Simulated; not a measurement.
input.yaml

```yaml
crystal:
  lattice:
    - [3.8939254719, 0.0, 0.0]
    - [0.0, 3.8939254719, 0.0]
    - [0.0, 0.0, 3.8939254719]
  atoms:
    - { symbol: Nb, position: [0.0, 0.0, 0.0] }
    - { symbol: Ru, position: [0.0, 0.5, 0.5] }
    - { symbol: Ru, position: [0.5, 0.0, 0.5] }
    - { symbol: Ru, position: [0.5, 0.5, 0.0] }
basis:
  ecutwfc: 420
kpoints:
  mp_grid: { grid: [12, 12, 12] }
  band_path:
    path:
      - [[0.0, 0.0, 0.0], [0.0, 0.5, 0.0], [0.5, 0.5, 0.0], [0.0, 0.0, 0.0], [0.5, 0.5, 0.5], [0.0, 0.5, 0.0]]
      - [[0.5, 0.5, 0.5], [0.5, 0.5, 0.0]]
    npoints: 14
hamiltonian:
  xc: pbe
scf:
  occupations: { method: gaussian, width: 0.1 }
  n_extra_bands: 10
output:
  forces: true
  stress: true
  eigenvalues: true
  populations: true
  dos: { projected: true, de: 0.02, nscf_kmesh: { grid: [18, 18, 18] } }
  bader: true
  write_density: true
  write_potential: true
  elf: true
  volumetric_format: npy
```

Command:
```bash
dft run input.yaml --threads 1 --pin off --max-ram 2560MiB --backend cpu --events-out ev --progress --plain --runs-dir out
```

All numbers below come from DFT PBE, scalar-relativistic, plane waves, PAW.

From the run's log, abridged (final results; tables in files aren't shown):

```
SCF 1 converged in 6 iterations: F = -22188.896359 eV  dr2 = 1.34e-8
SCF converged after 6 iterations
Free energy (F): -22188.896359 eV
Harris-Foulkes:  -22188.896359 eV  (|F-HF|=4.51e-9)
Internal energy: -22188.875696 eV  (E = F + TS)
E sigma→0 (E₀):  -22188.886027 eV
Entropy (-TS):   -0.020662 eV (-5.166 meV/atom)
Fermi energy:    21.422547 eV
--- Per-component energies (eV) ---
  E_band       = -260.979889
  E_kinetic    = 1939.148443
  E_local      = -4673.488308  (includes V_loc(G=0)·N_el)
  E_nonlocal   = 1148.591143
  E_hartree    = 1514.814492
  E_xc         = -747.885447
  E_vxc        = -931.496441  (∫ρ·V_xc dr)
  E_paw        = -13455.853562  (= ΣΔE_a)
  E_vpaw       = -773.359187  (= ΣTr[D̂ρ^β])
  E_aug_tail   = -0.000501  (compensation charges beyond the density's cutoff)
  E_ewald      = -7914.201955
  E_smearing   = -0.020662  (= −TS)
--- Forces (eV/Å), atoms counted from 1 ---
  atom   1  Nb     0.00000000     0.00000000     0.00000000
  atom   2  Ru     0.00000000     0.00000000     0.00000000
  atom   3  Ru     0.00000000     0.00000000     0.00000000
  atom   4  Ru     0.00000000     0.00000000     0.00000000
--- Stress (GPa, compression-positive) ---
       -0.006126       0.000000       0.000000
        0.000000      -0.006126       0.000000
        0.000000       0.000000      -0.006126
  P = ⅓ Tr σ = -0.0061 GPa (-0.061 kbar)
--- Band table (eV; the first three rows and the last of 84) ---
  k-point 0: bands = ["-51.0331", "-50.9035", "-50.9035", "-33.3465", "-21.2650", "-21.2650", "-21.2650", "-20.8910", "-20.8910", "-20.8910", "-20.7129", "-20.7129", "-20.7129", "-9.4057", "-9.4057", "-9.4057", "14.2864", "15.8533", "15.8533", "15.9960", "16.4369", "16.4369", "16.4369", "19.6767", "19.6767", "19.6767", "21.8749", "21.8749", "23.1629", "23.6673", "23.6673", "23.6673", "24.9797", "24.9797", "25.3542", "25.3542", "25.3542", "26.0362", "26.0362", "26.0362", "33.7110"]
  k-point 1: bands = ["-51.0311", "-50.9055", "-50.9035", "-33.3467", "-21.2595", "-21.2595", "-21.2558", "-20.8928", "-20.8928", "-20.8917", "-20.7225", "-20.7167", "-20.7167", "-9.4113", "-9.4071", "-9.4071", "14.3830", "15.9184", "15.9276", "16.0589", "16.4786", "16.5057", "16.5057", "19.6036", "19.7264", "19.7264", "21.7937", "21.8915", "23.0762", "23.2452", "23.2452", "23.6676", "24.6532", "24.8999", "25.0419", "25.0419", "25.2527", "26.0296", "26.6473", "26.6473", "33.5041"]
  k-point 2: bands = ["-51.0254", "-50.9112", "-50.9035", "-33.3471", "-21.2436", "-21.2436", "-21.2286", "-20.8983", "-20.8983", "-20.8936", "-20.7506", "-20.7271", "-20.7271", "-9.4268", "-9.4110", "-9.4110", "14.6654", "16.0984", "16.1432", "16.2449", "16.6023", "16.7106", "16.7106", "19.3953", "19.8713", "19.8713", "21.5622", "21.9354", "22.3834", "22.3834", "22.8162", "23.6683", "23.8479", "24.5348", "24.5348", "24.6947", "24.9233", "26.0124", "27.6995", "27.6995", "33.1126"]
  k-point 83: bands = ["-50.9459", "-50.9459", "-50.9459", "-33.3431", "-21.4622", "-21.2014", "-21.2014", "-21.2014", "-20.7548", "-20.7548", "-20.7016", "-20.7016", "-20.7016", "-9.4282", "-9.4282", "-9.4282", "16.1472", "16.1472", "16.1472", "16.4298", "19.1889", "19.1889", "19.1889", "19.5855", "19.5855", "19.5855", "19.9855", "19.9855", "22.4421", "23.0031", "23.0031", "23.0031", "23.2061", "23.2061", "23.2061", "24.8084", "24.8084", "24.8084", "25.1717", "25.1717", "31.9618"]
--- Löwdin populations: 4 sites ---
  site symbol q [e]
     0     Nb     12.8587
     1     Ru     15.9432
     2     Ru     15.9432
     3     Ru     15.9432
  spilling = 0.005112 (of n_electrons = 61.000000)
--- Bader charges: 4 sites ---
  site symbol charge [e]  shift [e]
     0     Nb      1.2519     0.0005
     1     Ru     -0.4173     0.0002
     2     Ru     -0.4173     0.0002
     3     Ru     -0.4173     0.0002
  estimated error of the sums over rays = 4.7e-4 e
```

Self-consistency was reached.

The run took 50 s on 1 thread of Intel(R) Xeon(R) Platinum 8259CL CPU @ 2.50GHz (Skylake/Cascade Lake), on a shared host, peak memory 0.81 GiB.